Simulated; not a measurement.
# YbAg: a single-point run

The task is a single-point run on YbAg. The structure is shown as the input types it.

Method: DFT, LDA, PAW with the program's default frozen-core files, scalar-relativistic.

### Step 1. The starting structure

It takes space group Pm-3m (No. 221, cubic). Conventional cell: a = 3.613 Å, b = 3.613 Å, c = 3.613 Å, α = 90.00°, β = 90.00°, γ = 90.00°. Yb (site symmetry m-3m) is surrounded by 8 Ag at 3.13 Å. Ag (site symmetry m-3m) is surrounded by 8 Yb at 3.13 Å.

Coordinates:

```cif
data_structure
_symmetry_space_group_name_H-M 'Pm-3m'
_symmetry_Int_Tables_number 221
_cell_length_a 3.6132
_cell_length_b 3.6132
_cell_length_c 3.6132
_cell_angle_alpha 90.000
_cell_angle_beta 90.000
_cell_angle_gamma 90.000
_cell_volume 47.17
loop_
_atom_site_label
_atom_site_type_symbol
_atom_site_symmetry_multiplicity
_atom_site_Wyckoff_symbol
_atom_site_fract_x
_atom_site_fract_y
_atom_site_fract_z
_atom_site_occupancy
Yb1 Yb 1 b 0.50000 0.50000 0.50000 1
Ag1 Ag 1 a 0.00000 0.00000 0.00000 1
```

### Step 2. The calculation

input.yaml reads:

```yaml
crystal:
  lattice:
    - [3.6131754094, 0.0, 0.0]
    - [0.0, 3.6131754094, 0.0]
    - [0.0, 0.0, 3.6131754094]
  atoms:
    - { symbol: Yb, position: [0.5, 0.5, 0.5] }
    - { symbol: Ag, position: [0.0, 0.0, 0.0] }
kpoints:
  mp_grid: { grid: [10, 10, 10] }
scf:
  occupations: { method: fermi_dirac, width: 0.05 }
  max_iter: 100
hamiltonian:
  xc: lda
  pseudopotentials: { kind: paw }
output:
  forces: true
  stress: true
  eigenvalues: true
  efg: { contact_densities: true }
basis:
  ecutrho_ratio: 2
```

Launch:

```
$ dft run input.yaml --threads 1 --pin off --max-ram 3072MiB --backend cpu --events-out ev --progress --plain --runs-dir out
```

**Question.** How will this run end, and is anything wrong with its input?

The program finished normally, with warnings (cutoff below recommended, gradients without spin orbit). Its log warns: «basis.ecutrho_ratio = 2 (ecutrho = 840 eV) is below the records' recommended 1680 eV»

The suspect setting: basis.ecutrho_ratio is 2. What could go wrong: density grid too coarse. The run converged, but that does not make its result sound.

Run again and compare: delete basis.ecutrho_ratio (the default then holds).

Time and hardware: of two timed runs behind this (inputs of 2 atoms), the shorter needed 7.6 s of wall time and the longer 8.9 s, on one thread of Arm Neoverse V1. The hosts were shared, and the program was a development build.
